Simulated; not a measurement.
# VPt$_{2}$ (Immm)

All numbers below come from an electronic-structure code, DFT PBEsol, scalar-relativistic, plane waves, PAW.

Cutoff 420 eV; k points 18×18×18 on the computed 3-atom cell (Γ-centred); Gaussian smearing, width 0.10 eV; no spin polarisation.

The structure is relaxed at this level of theory with its symmetry kept. Whether it is the stable form of this composition wasn't checked.

```
V Pt
1.0
    -1.35372    1.89220    4.15012
     1.35372   -1.89220    4.15012
     1.35372    1.89220   -4.15012
V Pt
1 2
Direct
  0.00000 0.00000 0.00000
  0.33922 0.33922 0.00000
  0.66078 0.66078 0.00000
```

(1) Formation energy from the elements' standard states (uncorrected)?

(2) Density of states at the Fermi level?

(3) Löwdin character within 0.5 eV of the Fermi level?

(4) Bulk modulus?

(5) Its pressure derivative?

(6) Bader charges (e)?

Spin-orbit coupling is left out, which matters for the bands of heavy elements.

A ferromagnetic start lost its moments in a first run, so spin was left out; other magnetic orders weren't tried.

Answers

(1) -0.573 eV/atom.

(2) 2.10 states/eV per cell.

(3) V 3d 60 %, Pt 5d 30 %, unprojected 5 %.

(4) 277 GPa.

(5) 5.0.

(6) V (1 in the cell) 1.20, Pt (2 in the cell) -0.60.

Timing: 10 of the runs behind this took 1.5 s to 7.4 min of wall time each (median 2.8 min), on 1 to 4 threads of Arm Neoverse V1 or Arm Neoverse V2 (where recorded). Some hosts were shared, and the program was a development build.
